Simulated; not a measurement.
**CsCuO: relaxation**

The input file (plane waves):

```yaml
crystal:
  lattice:
    - [2.9784365, 5.1692207, 0.0]
    - [2.9784365, -5.1692207, 0.0]
    - [0.0, 0.0, -5.13589695]
  atoms:
    - { symbol: O, position: [0.8739, 0.1261, 0.75] }
    - { symbol: O, position: [0.1261, 0.8739, 0.25] }
    - { symbol: Cu, position: [0.0, 0.0, 0.0] }
    - { symbol: Cu, position: [0.0, 0.0, 0.5] }
    - { symbol: Cs, position: [0.3285, 0.6715, 0.75] }
    - { symbol: Cs, position: [0.6715, 0.3285, 0.25] }
kpoints:
  mp_grid: { grid: [4, 4, 4], shift: [0, 0, 0] }
magnetization:
  spin_polarized: true
scf:
  occupations: { method: cold, width: 0.0133 }
  lower_state_search: "off"
hamiltonian:
  pseudopotentials: { kind: paw }
  xc: r2scan
  hubbard:
    projectors: all-electron-ortho-atomic
    sites: [{ species: Cu, l: d, u: 1.85, j: 0.42 }]
basis:
  ecutwfc: 500
  fft_grid_basis: typed
relax:
  max_steps: 40
output:
  forces: true
  stress: true
  eigenvalues: true
  bader: true
  populations: true
  elf: true
  write_potential: true
  volumetric_format: npy
  dos:
    e_range: [-12, 8]
    de: 0.05
    projected: { site_lists: { Cs: [Cs], Cu: [Cu], O: [O] } }
checkpoint:
  read: saved_state
```

The command:

```bash
dft run input.yaml --threads 2 --pin off --max-ram 4096MiB --backend cpu --events-out ev --progress --plain --runs-dir out
```

Origin of the cell: a database entry, scaled a little.

The saved state is a converged single point of the same cell.

Steps:

| step | ΔF (meV/atom) | max force component (eV/Å) | SCF iterations | step was |
| --- | --- | --- | --- | --- |
| 1 | 0.0 | 0.281 | 9 | accepted |
| 2 | -7.6 | 0.106 | 8 | accepted |
| 3 | -7.7 | 0.064 | 6 | accepted |
| 4 | -7.7 | 0.002 | 6 | accepted |
| 5 | -7.7 | 0.002 | 2 | accepted |

The starting structure.

Space group Cmcm (No. 63); the run's cell has a = 5.966 Å, b = 5.966 Å, c = 5.136 Å, α = 90.00°, β = 90.00°, γ = 120.10°. Shortest distances: Cu–O 1.83 Å, Cu–Cu 2.57 Å, Cs–O 3.02 Å.

After:

Space group Cmcm (No. 63); the run's cell has a = 5.966 Å, b = 5.966 Å, c = 5.136 Å, α = 90.00°, β = 90.00°, γ = 120.10°. Shortest distances: Cu–O 1.82 Å, Cu–Cu 2.57 Å, Cs–O 3.04 Å, Cs–Cu 3.49 Å.

```
CELL_PARAMETERS angstrom
2.97844 5.16922 0.00000
2.97844 -5.16922 0.00000
0.00000 0.00000 -5.13590
ATOMIC_POSITIONS crystal
O 0.87505 0.12495 0.75000
O 0.12495 0.87505 0.25000
Cu 0.00000 0.00000 0.00000
Cu 0.00000 0.00000 0.50000
Cs 0.31381 0.68619 0.75000
Cs 0.68619 0.31381 0.25000
```

```yaml
Free_energy_lowered_by: 7.7 meV/atom
Final_pressure: -0.36 GPa
Relaxation_steps_listed: 5
```

Caveats: spin is on but no moment was typed; the SCF threshold is looser than advised for a stress; the relaxation held the start's symmetry, so the end may be a saddle point.

The run took 100 s of wall time on 2 CPU thread(s) of a shared host, from a saved density.
